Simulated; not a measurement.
# Si: Se on a Si site

The calculation used DFT PBE, scalar-relativistic, plane waves, PAW. Run with 420 eV cutoff, 1×1×1 k-mesh, Gaussian smearing of 0.01 eV, collinear spin in charge +1 alone.

Host crystal, relaxed:

```
Si
1.0
     0.00000    2.73505    2.73505
     2.73505    0.00000    2.73505
     2.73505    2.73505    0.00000
Si
2
Direct
  0.75000 0.75000 0.75000
  0.50000 0.50000 0.50000
```

Supercell of 32 atoms, rows in host cell vectors: -1 3 -1; 3 -1 -1; -1 -1 -1. Atoms relax at the host's cell from a start displaced at random by 0.06 Å near the defect, so other minima may exist. The cell is small, so energies carry finite-size errors of tenths of an eV. The zone centre alone is far too coarse a mesh for this cell, so the numbers show that error and aren't the defect's converged properties. The host's Kohn–Sham gap is 0.61 eV.

Defect: Se on a Si site, charge 0.

Command:

```bash
dft run input.yaml --threads 4 --pin off --max-ram 8192MiB --backend cpu --events-out ev --progress --plain --runs-dir out
```

The input:

```yaml
crystal:
  lattice:
    - [5.4700937624, -5.4700937624, 5.4700937624]
    - [-5.4700937624, 5.4700937624, 5.4700937624]
    - [-5.4700937624, -5.4700937624, -5.4700937624]
  atoms:
    - { symbol: Se, position: [0.2640264059, 0.0013513493, 0.0006538061] }
    - { symbol: Si, position: [0.5, 0.0, 0.75] }
    - { symbol: Si, position: [0.75, 0.0, 0.5] }
    - { symbol: Si, position: [0.0, 0.25, 0.0] }
    - { symbol: Si, position: [0.25, 0.25, 0.75] }
    - { symbol: Si, position: [0.0, 0.0, 0.25] }
    - { symbol: Si, position: [0.75, 0.5, 0.0] }
    - { symbol: Si, position: [0.5, 0.25, 0.5] }
    - { symbol: Si, position: [0.75, 0.25, 0.25] }
    - { symbol: Si, position: [0.0, 0.5, 0.75] }
    - { symbol: Si, position: [0.5, 0.75, 0.0] }
    - { symbol: Si, position: [0.25, 0.5, 0.5] }
    - { symbol: Si, position: [0.75, 0.75, 0.75] }
    - { symbol: Si, position: [0.5, 0.5, 0.25] }
    - { symbol: Si, position: [0.0, 0.75, 0.5] }
    - { symbol: Si, position: [0.25, 0.75, 0.25] }
    - { symbol: Si, position: [0.2550668165, -0.0012644006, 0.2511431617] }
    - { symbol: Si, position: [0.4874525139, 0.0009104833, 0.0051969464] }
    - { symbol: Si, position: [0.75, 0.0, 0.75] }
    - { symbol: Si, position: [0.0, 0.25, 0.25] }
    - { symbol: Si, position: [0.2462335881, 0.2455460967, 0.0006312539] }
    - { symbol: Si, position: [0.0, 0.0, 0.5] }
    - { symbol: Si, position: [0.75, 0.5, 0.25] }
    - { symbol: Si, position: [0.5, 0.25, 0.75] }
    - { symbol: Si, position: [0.75, 0.25, 0.5] }
    - { symbol: Si, position: [0.0, 0.5, 0.0] }
    - { symbol: Si, position: [0.5, 0.75, 0.25] }
    - { symbol: Si, position: [0.25, 0.5, 0.75] }
    - { symbol: Si, position: [0.75, 0.75, 0.0] }
    - { symbol: Si, position: [0.5, 0.5, 0.5] }
    - { symbol: Si, position: [0.0058698075, 0.7368410168, 0.7375285695] }
    - { symbol: Si, position: [0.25, 0.75, 0.5] }
  host:
    lattice:
      - [0.0, 2.7350468812, 2.7350468812]
      - [2.7350468812, 0.0, 2.7350468812]
      - [2.7350468812, 2.7350468812, 0.0]
    atoms:
      - { symbol: Si, position: [0.75, 0.75, 0.75] }
      - { symbol: Si, position: [0.5, 0.5, 0.5] }
basis:
  ecutwfc: 420
  xc_grid: 2
kpoints:
  mp_grid: { grid: [1, 1, 1], shift: [0.0, 0.0, 0.0] }
hamiltonian:
  xc: pbe
scf:
  occupations: { method: gaussian, width: 0.01 }
output:
  forces: true
  stress: false
  eigenvalues: true
  charged_corrections:
    defect_position: [0.25, 0.0, 0.0]
    epsilon: [[12.9823, 0.0, 0.0], [0.0, 12.9823, 0.0], [0.0, 0.0, 12.9823]]
relax:
  adjacent_minimum: "off"
  f_tol: 0.025
  max_steps: 45
```

From the output:

```
Warning: RAYON_NUM_THREADS=4 ignored (pool sized by the plan → 4); use --threads N
Crystal: 32 atoms, lattice volume = 654.703 Å³
Basis set: ecut = 420 eV, 12839 PW (Γ), exchange–correlation on 128×128×128 points (8 copies of the dense FFT grid, shifted against one another)
Bands: 102, of which v1, the nominal top of the filled ones, is band 70 counted from 1 (69 counted from 0)
Symmetry: 1 space group operations
Space group: P1 (ITA 1), of the structure as read, at distance tolerance 8.7e-5 Å
k-points: 1
relax step   1: F+E_penalty+E_count = -25172.48537534 eV  Δ(F+E_penalty+E_count) = +0.000e0 eV  max|allowed force component| = 3.710e0 eV/Å  Δτ_max = 0.0000 Å
relax step   2: F+E_penalty+E_count = -25174.26296372 eV  Δ(F+E_penalty+E_count) = -1.778e0 eV  max|allowed force component| = 1.024e0 eV/Å  Δτ_max = 0.1954 Å
relax step   3: F+E_penalty+E_count = -25174.57634908 eV  Δ(F+E_penalty+E_count) = -3.134e-1 eV  max|allowed force component| = 1.310e-1 eV/Å  Δτ_max = 0.1867 Å
relax step   4: F+E_penalty+E_count = -25174.58895639 eV  Δ(F+E_penalty+E_count) = -1.261e-2 eV  max|allowed force component| = 2.138e-2 eV/Å  Δτ_max = 0.0562 Å
relax step   5: F+E_penalty+E_count = -25174.58895645 eV  Δ(F+E_penalty+E_count) = -6.403e-8 eV  max|allowed force component| = 2.135e-2 eV/Å  Δτ_max = 0.0000 Å
SCF converged after 3 iterations
Free energy (F): -25174.588956 eV
E sigma→0 (E₀):  -25174.588956 eV
Fermi energy:    6.464710 eV
```

The relaxation gained 2.10 eV in 5 steps. It took 39 s on 4 threads of Intel(R) Xeon(R) Processor @ 2.10GHz (Emerald Rapids), on a shared host, peak memory 0.65 GiB.